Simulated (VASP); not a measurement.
The system is CaNi2.

```
Ni Ca
1.0
     0.00000    3.56266    3.56266
     3.56266    0.00000    3.56266
     3.56266    3.56266    0.00000
Ni Ca
4 2
Direct
  0.12500 0.12500 0.62500
  0.12500 0.62500 0.12500
  0.62500 0.12500 0.12500
  0.12500 0.12500 0.12500
  0.75000 0.75000 0.75000
  0.50000 0.50000 0.50000
```

The cell is a database's computed one.

* Program: VASP 6.6.1
* Task: relaxation of cell and atoms
* Functional: revPBE
* Dispersion: D3(BJ)
* Potentials or basis: VASP PAW PBE potentials, release 64 (Ni, Ca_sv)
* Cutoff: 600 eV
* k mesh: 7 × 7 × 7
* Occupations: fermi-dirac, width 0.05 eV
* Spin: collinear spin, ferromagnetic start
* Starting moments: [1.0, 1.0, 1.0, 1.0, 0.0, 0.0] μB

At the start: pressure -2.9 GPa; volume 15.07 Å³/atom.

Question: Where does the relaxation end?

Answer: Over 3 steps the energy falls by 4.2 meV/atom and the volume is 14.62 Å³/atom (-3.0 %); space group Fd-3m (No. 227, to 0.05 Å); moment 0.00 μB per cell.

The path:
```
step  energy change (eV)  largest force (eV/Å)  pressure (GPa)  volume (Å³)
   1              0.0000                0.0000           -2.91        90.44
   2             -0.0227                0.0000            0.97        86.90
   3             -0.0253                0.0000            0.01        87.73
```

Final structure:
```yaml
crystal:
  lattice:
    - [0.00000, 3.52669, 3.52669]
    - [3.52669, 0.00000, 3.52669]
    - [3.52669, 3.52669, 0.00000]
  atoms:
    - { symbol: Ni, position: [0.12500, 0.12500, 0.62500] }
    - { symbol: Ni, position: [0.12500, 0.62500, 0.12500] }
    - { symbol: Ni, position: [0.62500, 0.12500, 0.12500] }
    - { symbol: Ni, position: [0.12500, 0.12500, 0.12500] }
    - { symbol: Ca, position: [0.75000, 0.75000, 0.75000] }
    - { symbol: Ca, position: [0.50000, 0.50000, 0.50000] }
```

Caveat: the PAW data sets were made with another functional, which shifts forces and pressure a little; pairwise dispersion overbinds metals, which lowers pressure and volume.

Timing: the revPBE+D3(BJ) cell relaxation behind this (6 atoms in its input) took 6.7 min of wall time on one MPI rank of AMD EPYC 9R45 (Zen 5). Launch command: `mpirun -np 1 vasp_std > vasp.out`. The host was shared with other jobs.
